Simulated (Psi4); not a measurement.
**wB97M-V/def2-SVPD run of CHF3 (trifluoromethane)**

What is the energy change on altering one bond length of CHF3 (trifluoromethane) at wB97M-V/def2-SVPD? 

The calculation is run with Psi4 1.11.

**Measured values to compare with.**

From NIST CCCBDB, for the gas: dipole moment 1.65 D.

How close the calculation comes is told below.

## Step 1: Starting point

CHF3: 5 atoms, total charge 0, spin state singlet. As SMILES, `FC(F)F`. Geometry: relaxed at PBE0-D4/def2-TZVP.

Bond lengths: F1–C2 1.331 Å, C2–F3 1.331 Å, C2–F4 1.331 Å, C2–H5 1.093 Å. Angles: F1–C2–F3 108.5°, F1–C2–F4 108.5°, F3–C2–F4 108.5°, F1–C2–H5 110.4°, F3–C2–H5 110.4°, F4–C2–H5 110.4°.

## Step 2: A single-point energy at wB97M-V/def2-SVPD

File chf3.in:

```
memory 1.6 GB

molecule {
  0 1
  F
  C 1 r2
  F 2 r3 1 a3
  F 2 r4 1 a4 3 d4
  H 2 r5 1 a5 3 d5

  r2 = 1.331379
  r3 = 1.331384
  a3 = 108.51936
  r4 = 1.331392
  a4 = 108.51995
  d4 = 117.74182
  r5 = 1.092561
  a5 = 110.40751
  d5 = -121.13036
  symmetry c1
  no_reorient
  no_com
}

set {
  basis def2-SVPD
  puream true
  e_convergence 1e-09
  d_convergence 1e-08
  scf_type pk
  dft_radial_points 99
  dft_spherical_points 590
}

energy('wb97m-v')
```

The run is started by

```sh
psi4 -i chf3.in -o chf3.out -n 1
```

chf3.out:

```text
[...]
  Running in c1 symmetry.
[...]
  Nuclear repulsion =  133.952939064774938
[...]
  Multiplicity = 1
[...]
  Nalpha       = 17
  Nbeta        = 17
[...]
    Number of basis functions: 97
[...]
   @RKS iter   1:  -337.83983930782267   -2.13915e-01   4.90786e-03 DIIS/ADIIS
[...]
   @RKS iter  11:  -337.91728079548591    3.97904e-13   7.87828e-10 DIIS
[...]
    Orbital Energies [Eh]
    ---------------------
    Doubly Occupied:
       1A    -24.968134     2A    -24.968131     3A    -24.968125
       4A    -10.624179     5A     -1.454407     6A     -1.362170
       7A     -1.362165     8A     -0.847563     9A     -0.740410
      10A     -0.726144    11A     -0.726143    12A     -0.602088
      13A     -0.602086    14A     -0.563888    15A     -0.563886
      16A     -0.540975    17A     -0.515295
[...]
  @RKS Final Energy:  -337.91728079548591
   => Energetics <=
    Nuclear Repulsion Energy =            133.9529390647749381
    One-Electron Energy =                -734.4584650856952521
    Two-Electron Energy =                 289.6154917319526021
    DFT Exchange-Correlation Energy =     -27.1676808179293694
    Empirical Dispersion Energy =           0.0000000000000000
    VV10 Nonlocal Energy =                  0.1404343114111634
    Total Energy =                       -337.9172807954859081
[...]
 Multipole Moments:
 ------------------------------------------------------------------------------------
     Multipole            Electronic (a.u.)      Nuclear  (a.u.)        Total (a.u.)
 ------------------------------------------------------------------------------------
 L = 1.  Multiply by 2.5417464519 to convert [e a0] to [Debye]
 Dipole X            :          0.8114200           -1.3257348           -0.5143147
 Dipole Y            :         -0.4900870            0.8006768            0.3105899
 Dipole Z            :         -0.3526907            0.5761993            0.2235086
 Magnitude           :                                                    0.6410474
[...]
```

It took 78 s on 1 thread of AMD EPYC 7R43 (Zen 3), shared host; peak memory 0.84 GiB.

## Step 3: The distorted shape

File calc.py:

```python
import psi4

psi4.set_memory('1600 MB')
psi4.set_num_threads(1)
psi4.set_output_file('chf3.out', False)

m = psi4.geometry("""
F
C 1 1.331379
F 2 1.331384 1 108.51936
F 2 1.331392 1 108.51995 3 117.74182
H 2 2.4036 1 110.40751 3 -121.13036
symmetry c1
no_reorient
no_com
""")

psi4.set_options({
    'basis': 'def2-SVPD',
    'reference': 'rks',
    'puream': True,
    'e_convergence': 1e-09,
    'd_convergence': 1e-08,
    'scf_type': 'pk',
    'dft_radial_points': 99,
    'dft_spherical_points': 590,
})

energy_value = psi4.energy('WB97M-V')
print('E =', round(energy_value, 9))
for k, v in sorted(psi4.core.scalar_variables().items()):
    print(f'{k:45s} {v:18.10f}')
```

The run is started by

```sh
python calc.py
```

chf3.out:

```text
[...]
  Running in c1 symmetry.
[...]
  Nuclear repulsion =  129.774986641126333
[...]
  Multiplicity = 1
[...]
  Nalpha       = 17
  Nbeta        = 17
[...]
    Number of basis functions: 97
[...]
   @RKS iter   1:  -337.63750170126815   -3.43307e-01   5.19535e-03 DIIS/ADIIS
[...]
   @RKS iter  10:  -337.72859292626322   -2.57501e-11   6.38056e-09 DIIS
[...]
    Orbital Energies [Eh]
    ---------------------
    Doubly Occupied:
       1A    -24.994270     2A    -24.994267     3A    -24.994262
       4A    -10.669993     5A     -1.472804     6A     -1.381864
       7A     -1.381860     8A     -0.843480     9A     -0.744207
      10A     -0.744206    11A     -0.701202    12A     -0.619516
      13A     -0.619515    14A     -0.581618    15A     -0.581617
      16A     -0.560665    17A     -0.379570
[...]
  @RKS Final Energy:  -337.72859292626322
   => Energetics <=
    Nuclear Repulsion Energy =            129.7749866411263326
    One-Electron Energy =                -725.5680415051543832
    Two-Electron Energy =                 284.9127936392856100
    DFT Exchange-Correlation Energy =     -26.9888752282707856
    Empirical Dispersion Energy =           0.0000000000000000
    VV10 Nonlocal Energy =                  0.1405435267499911
    Total Energy =                       -337.7285929262632180
[...]
 Multipole Moments:
 ------------------------------------------------------------------------------------
     Multipole            Electronic (a.u.)      Nuclear  (a.u.)        Total (a.u.)
 ------------------------------------------------------------------------------------
 L = 1.  Multiply by 2.5417464519 to convert [e a0] to [Debye]
 Dipole X            :          2.1353169           -2.3404284           -0.2051115
 Dipole Y            :         -1.2896530            1.4135127            0.1238597
 Dipole Z            :         -0.9280942            1.0172222            0.0891280
 Magnitude           :                                                    0.2556477
[...]
```

The script printed:

```text
E = -337.728592926
CURRENT ENERGY                                   -337.7285929263
CURRENT REFERENCE ENERGY                         -337.7285929263
DD SOLVATION ENERGY                                 0.0000000000
DFT FUNCTIONAL TOTAL ENERGY                      -337.7285929263
DFT TOTAL ENERGY                                 -337.7285929263
DFT VV10 ENERGY                                     0.1405435267
DFT XC ENERGY                                     -26.9888752283
GRID ELECTRONS ALPHA                               17.0000002057
GRID ELECTRONS BETA                                17.0000002057
GRID ELECTRONS TOTAL                               34.0000004113
NUCLEAR REPULSION ENERGY                          129.7749866411
ONE-ELECTRON ENERGY                              -725.5680415052
PCM POLARIZATION ENERGY                             0.0000000000
PE ENERGY                                           0.0000000000
SCF ITERATION ENERGY                             -337.7285929263
SCF ITERATIONS                                     10.0000000000
SCF TOTAL ENERGY                                 -337.7285929263
TWO-ELECTRON ENERGY                               284.9127936393
XC GRID RADIAL POINTS                              99.0000000000
XC GRID SPHERICAL POINTS                          590.0000000000
XC GRID TOTAL POINTS                           284578.0000000000
```

Run time: 71 s. Hardware: 1 thread of AMD EPYC 7R43 (Zen 3), shared host; peak memory 0.92 GiB.

## Step 4: What came out

At wB97M-V/def2-SVPD:

| quantity | value |
| --- | --- |
| first shape: total energy | -337.91728 Eh |
| first shape: dipole moment | 1.63 D |
| first shape: HOMO energy | -14.02 eV |
| first shape: LUMO energy | 1.62 eV |
| first shape: HOMO–LUMO gap | 15.64 eV |
| distorted shape: total energy | -337.72859 Eh |
| distorted shape: dipole moment | 0.65 D |
| distorted shape: HOMO energy | -10.33 eV |
| distorted shape: LUMO energy | -2.32 eV |
| distorted shape: HOMO–LUMO gap | 8.00 eV |
| energy change with the C2–H5 bond stretched from 1.093 to 2.404 Å | 5.134 eV |

In words: With the C2–H5 bond stretched from 1.093 to 2.404 Å the energy rises by 5.13 eV (118 kcal/mol). The first shape isn't relaxed at this level, so the change isn't measured from a minimum. A restricted reference can't describe the breaking bond well at this length. The measured dipole moment is 1.65 D (NIST CCCBDB); the computed value is 0.02 D (1.2 %) too low.
